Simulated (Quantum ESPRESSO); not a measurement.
# BaO (Fm-3m) in Quantum ESPRESSO: notebook, part 3 of 3

Quantum ESPRESSO 7.5.

## Step 5: Dielectric tensor, AM05

Input file pw.in:

```
&CONTROL
  calculation = 'scf'
  prefix = 'pwscf'
  outdir = './tmp'
  pseudo_dir = './pseudo'
  tprnfor = .true.
  tstress = .true.
  disk_io = 'low'
/
&SYSTEM
  ibrav = 0
  nat = 2
  ntyp = 2
  ecutwfc = 84
  nbnd = 14
  input_dft = 'XC-000I-000I-120L-135L-000I-000I'
  occupations = 'smearing'
  smearing = 'fd'
  degauss = 0.00367493
/
&ELECTRONS
  conv_thr = 4d-10
  electron_maxstep = 120
  mixing_beta = 0.5
/
ATOMIC_SPECIES
Ba   137.3270 Ba.upf
O     15.9990 O.upf
CELL_PARAMETERS bohr
   0.0000000000    5.1967468427    5.1967468427
   5.1967468427    0.0000000000    5.1967468427
   5.1967468427    5.1967468427    0.0000000000
ATOMIC_POSITIONS bohr
Ba     0.0000000000    0.0000000000    0.0000000000
O      5.1967468427    5.1967468427    5.1967468427
K_POINTS automatic
6 6 6 1 1 1
```

Input file gamma.in:

```
&CONTROL
  calculation = 'bands'
  prefix = 'pwscf'
  outdir = './tmp'
  pseudo_dir = './pseudo'
  disk_io = 'low'
  verbosity = 'high'
/
&SYSTEM
  ibrav = 0
  nat = 2
  ntyp = 2
  ecutwfc = 84
  nbnd = 14
  input_dft = 'XC-000I-000I-120L-135L-000I-000I'
  occupations = 'smearing'
  smearing = 'fd'
  degauss = 0.00367493
/
&ELECTRONS
  conv_thr = 1d-08
  electron_maxstep = 120
  mixing_beta = 0.5
  diago_full_acc = .true.
  startingwfc = 'random'
/
ATOMIC_SPECIES
Ba   137.3270 Ba.upf
O     15.9990 O.upf
CELL_PARAMETERS bohr
   0.0000000000    5.1967468427    5.1967468427
   5.1967468427    0.0000000000    5.1967468427
   5.1967468427    5.1967468427    0.0000000000
ATOMIC_POSITIONS bohr
Ba     0.0000000000    0.0000000000    0.0000000000
O      5.1967468427    5.1967468427    5.1967468427
K_POINTS crystal
1
0.0 0.0 0.0 1
```

Input file scf2.in:

```
&CONTROL
  calculation = 'scf'
  prefix = 'pwscf'
  outdir = './tmp'
  pseudo_dir = './pseudo'
  tprnfor = .true.
  tstress = .true.
  disk_io = 'low'
/
&SYSTEM
  ibrav = 0
  nat = 2
  ntyp = 2
  ecutwfc = 84
  nbnd = 14
  input_dft = 'XC-000I-000I-120L-135L-000I-000I'
  occupations = 'fixed'
/
&ELECTRONS
  conv_thr = 1d-13
  electron_maxstep = 120
  mixing_beta = 0.5
  startingpot = 'file'
/
ATOMIC_SPECIES
Ba   137.3270 Ba.upf
O     15.9990 O.upf
CELL_PARAMETERS bohr
   0.0000000000    5.1967468427    5.1967468427
   5.1967468427    0.0000000000    5.1967468427
   5.1967468427    5.1967468427    0.0000000000
ATOMIC_POSITIONS bohr
Ba     0.0000000000    0.0000000000    0.0000000000
O      5.1967468427    5.1967468427    5.1967468427
K_POINTS automatic
6 6 6 1 1 1
```

Input file ph.in:

```
dielectric of BaO
&INPUTPH
  prefix = 'pwscf'
  outdir = './tmp'
  tr2_ph = 1d-18
  fildyn = 'dyn'
  niter_ph = 90
  alpha_mix(1) = 0.7
  epsil = .true.
  trans = .false.
  zeu = .true.
/
0.0000000000 0.0000000000 0.0000000000
```

Potentials or basis: PseudoDojo 0.4.1 SR PBE standard.

Command:

```console
$ OMP_NUM_THREADS=1 pw.x -in pw.in > pw.out
$ OMP_NUM_THREADS=1 pw.x -in gamma.in > gamma.out
$ OMP_NUM_THREADS=1 pw.x -in scf2.in > scf2.out
$ OMP_NUM_THREADS=1 ph.x -in ph.in > ph.out
```

pw.out:

```text
This program is part of the open-source Quantum ESPRESSO suite
     for quantum simulation of materials; please cite
         "P. Giannozzi et al., J. Phys.:Condens. Matter 21 395502 (2009);
         "P. Giannozzi et al., J. Phys.:Condens. Matter 29 465901 (2017);
         "P. Giannozzi et al., J. Chem. Phys. 152 154105 (2020);
     in publications or presentations arising from this work. More details at

     IMPORTANT: XC functional enforced from input :
     Exchange-correlation= XC-000I-000I-120L-135L-000I-000I
                           (   0   0 120 135   0   0   0)
     Any further DFT definition will be discarded
     Please, verify this is what you really want

     Message from routine setup:
     using ibrav=0 with symmetry is DISCOURAGED, use correct ibrav instead

     G-vector sticks info
     --------------------
     sticks:   dense  smooth     PW     G-vecs:    dense   smooth      PW
     Sum        1261    1261    367                29123    29123    4693

     Using Slab Decomposition

     bravais-lattice index     =            0
     lattice parameter (alat)  =       7.3493  a.u.
     unit-cell volume          =     280.6885 (a.u.)^3
     number of atoms/cell      =            2
     number of atomic types    =            2
     number of electrons       =        16.00
     number of Kohn-Sham states=           14
     kinetic-energy cutoff     =      84.0000  Ry
     charge density cutoff     =     336.0000  Ry
     scf convergence threshold =      4.0E-10
     mixing beta               =       0.5000
     number of iterations used =            8  plain     mixing
     Exchange-correlation= XC-000I-000I-120L-135L-000I-000I
                           (   0   0 120 135   0   0   0)

     celldm(1)=   7.349310  celldm(2)=   0.000000  celldm(3)=   0.000000
     celldm(4)=   0.000000  celldm(5)=   0.000000  celldm(6)=   0.000000

[... 8 lines left out ...]
               b(3) = (  0.707107  0.707107 -0.707107 )

     PseudoPot. # 1 for Ba read from file:
     Ba.upf
     Pseudo is Norm-conserving + core correction, Zval = 10.0
     Generated using ONCVPSP code by D. R. Hamann
     Using radial grid of 1958 points,  6 beta functions with:
                l(1) =   0
                l(2) =   0
                l(3) =   1
                l(4) =   1
                l(5) =   2
                l(6) =   2

[... 24 lines left out ...]
                       cart. coord. in units 2pi/alat
        k(    1) = (   0.0589256   0.0589256   0.0589256), wk =   0.0185185
        k(    2) = (   0.1767767   0.1767767  -0.0589256), wk =   0.0555556
        k(    3) = (   0.2946278   0.2946278  -0.1767767), wk =   0.0555556
        k(    4) = (  -0.2946278  -0.2946278   0.4124790), wk =   0.0555556
        k(    5) = (  -0.1767767  -0.1767767   0.2946278), wk =   0.0555556
        k(    6) = (  -0.0589256  -0.0589256   0.1767767), wk =   0.0555556
[... 20 lines left out ...]
        k(   27) = (   0.2946278   0.2946278   0.2946278), wk =   0.0185185
        k(   28) = (  -0.2946278  -0.2946278   0.8838835), wk =   0.0555556

     Dense  grid:    29123 G-vectors     FFT dimensions: (  45,  45,  45)

     WARNING: libxc functional with ID  120 depends
      on external parameters: check the user_guide of
      QE if you need to modify them or to check their
      default values.

     WARNING: libxc functional with ID  135 depends
      on external parameters: check the user_guide of
      QE if you need to modify them or to check their
      default values.

     Initial potential from superposition of free atoms

     starting charge      15.9834, renormalised to      16.0000
     Starting wfcs are    9 randomized atomic wfcs +    5 random wfcs

     Self-consistent Calculation

     iteration #  1     ecut=    84.00 Ry     beta= 0.50
     Davidson diagonalization with overlap
     ethr =  1.00E-02,  avg # of iterations =  6.5

     total energy              =     -88.88048887 Ry
     estimated scf accuracy    <       0.63879497 Ry
[... 8 lines left out ...]
     iteration #  3     ecut=    84.00 Ry     beta= 0.50
     Davidson diagonalization with overlap
     ethr =  3.99E-03,  avg # of iterations =  1.9

     negative rho (up, down):  7.742E-07 0.000E+00

     total energy              =     -89.12064758 Ry
     estimated scf accuracy    <       0.02143880 Ry

     iteration #  4     ecut=    84.00 Ry     beta= 0.50
     Davidson diagonalization with overlap
     ethr =  1.34E-04,  avg # of iterations =  3.0
[... 39 lines left out ...]
     iteration # 10     ecut=    84.00 Ry     beta= 0.50
     Davidson diagonalization with overlap
     ethr =  3.86E-11,  avg # of iterations =  2.0

     End of self-consistent calculation

          k = 0.0589 0.0589 0.0589 (  3668 PWs)   bands (ev):

   -16.8446  -6.1340  -1.3701  -1.3613  -1.3613   8.3223   8.3888   8.3888
    12.8477  13.5049  13.7224  13.7224  16.0896  16.0896
[... 73 lines left out ...]
   -16.5052  -6.3328  -2.8616  -1.9584  -1.9535   8.5877   8.6250   8.8375
    11.0305  15.1489  17.3623  17.9326  18.5898  19.6332

          k =-0.5303 0.1768-0.0589 (  3641 PWs)   bands (ev):

   -16.5411  -6.5078  -2.3616  -2.0112  -1.6615   7.9587   8.2021   8.5019
    11.9082  15.4073  16.2204  17.4630  18.2656  19.9034

          k =-0.4125 0.0589 0.0589 (  3629 PWs)   bands (ev):
[... 51 lines left out ...]
   -16.5515  -6.7708  -1.9789  -1.6245  -1.5577   7.1933   7.5077   7.9130
    13.8592  14.8693  16.3055  17.1625  19.1642  20.2837

     the Fermi energy is     9.9919 ev

!    total energy              =     -89.12907786 Ry
     estimated scf accuracy    <          1.3E-10 Ry
     smearing contrib. (-TS)   =      -0.00000000 Ry
     internal energy E=F+TS    =     -89.12907786 Ry

     The total energy is F=E-TS. E is the sum of the following terms:
     one-electron contribution =      -9.21316895 Ry
     hartree contribution      =      14.15339018 Ry
     xc contribution           =     -21.49416592 Ry
     ewald contribution        =     -72.57513316 Ry

     convergence has been achieved in  10 iterations

     Forces acting on atoms (cartesian axes, Ry/au):

     atom    1 type  1   force =    -0.00000000    0.00000000    0.00000000
     atom    2 type  2   force =     0.00000000   -0.00000000   -0.00000000

     Total force =     0.000000     Total SCF correction =     0.000000

     Computing stress (Cartesian axis) and pressure

          total   stress  (Ry/bohr**3)                   (kbar)     P=       14.06
   0.00009561   0.00000000   0.00000000           14.06        0.00        0.00
   0.00000000   0.00009561   0.00000000            0.00       14.06        0.00
   0.00000000   0.00000000   0.00009561            0.00        0.00       14.06

=------------------------------------------------------------------------------=
   JOB DONE.
=------------------------------------------------------------------------------=
```

gamma.out:

```text
This program is part of the open-source Quantum ESPRESSO suite
     for quantum simulation of materials; please cite
         "P. Giannozzi et al., J. Phys.:Condens. Matter 21 395502 (2009);
         "P. Giannozzi et al., J. Phys.:Condens. Matter 29 465901 (2017);
         "P. Giannozzi et al., J. Chem. Phys. 152 154105 (2020);
[... 599 lines left out ...]

          k = 0.0000 0.0000 0.0000 (  3695 PWs)   bands (ev):

   -16.8629  -6.0807  -1.3525  -1.3525  -1.3525   8.4835   8.4835   8.4835
    12.5385  13.5913  13.5913  13.5913  15.9009  15.9009

=------------------------------------------------------------------------------=
   JOB DONE.
=------------------------------------------------------------------------------=
```

scf2.out:

```text
This program is part of the open-source Quantum ESPRESSO suite
     for quantum simulation of materials; please cite
         "P. Giannozzi et al., J. Phys.:Condens. Matter 21 395502 (2009);
         "P. Giannozzi et al., J. Phys.:Condens. Matter 29 465901 (2017);
         "P. Giannozzi et al., J. Chem. Phys. 152 154105 (2020);
[... 334 lines left out ...]
  -0.00000000   0.00009560  -0.00000000           -0.00       14.06       -0.00
  -0.00000000  -0.00000000   0.00009560           -0.00       -0.00       14.06

=------------------------------------------------------------------------------=
   JOB DONE.
=------------------------------------------------------------------------------=
```

It took 2.9 min on 1 thread of AMD EPYC 7R43 (Zen 3), shared host; peak memory 0.09 GiB.

Results:

```
Free energy                             : -1212.6629 eV
Pressure                                : 1.4 GPa
Electronic dielectric tensor (diagonal) : 4.30
Born charges (mean of the diagonal)     : Ba +2.79; O -2.79 e
```

Electronic dielectric tensor:
```
4.30 0.00 0.00
0.00 4.30 0.00
0.00 0.00 4.30
```

Born effective charge tensors (e):
atom 1, Ba
```
2.79 0.00 0.00
0.00 2.79 0.00
0.00 0.00 2.79
```
atom 2, O
```
-2.79  0.00  0.00
 0.00 -2.79  0.00
 0.00  0.00 -2.79
```

Caveat: the potentials were made for another functional, which shifts forces and pressure; this release of the barium file is off.

## Step 6: Overview

| level | potentials or basis | pressure (GPa) |
| --- | --- | --- |
| PBEsol | PseudoDojo 0.4.1 SR PBEsol standard | 0.3 |
| WC | PseudoDojo 0.4.1 SR PBE standard | 0.5 |
| BLYP | PseudoDojo 0.4.1 SR PBE standard | 7.2 |
| AM05 | PseudoDojo 0.4.1 SR PBE standard | 1.4 |

Alike in all rows: task dielectric tensor; no spin polarisation; cell as given; k mesh 6 × 6 × 6, shifted; cutoff (eV) 1143; smearing fermi-dirac 0.05 eV.

Caveats: this release of the barium file is off; the potentials were made for another functional, which shifts forces and pressure (some runs); the cell is more than 3 GPa from zero pressure, which shifts response properties (some runs).

Absolute energies hang on the potentials; compare differences alone.
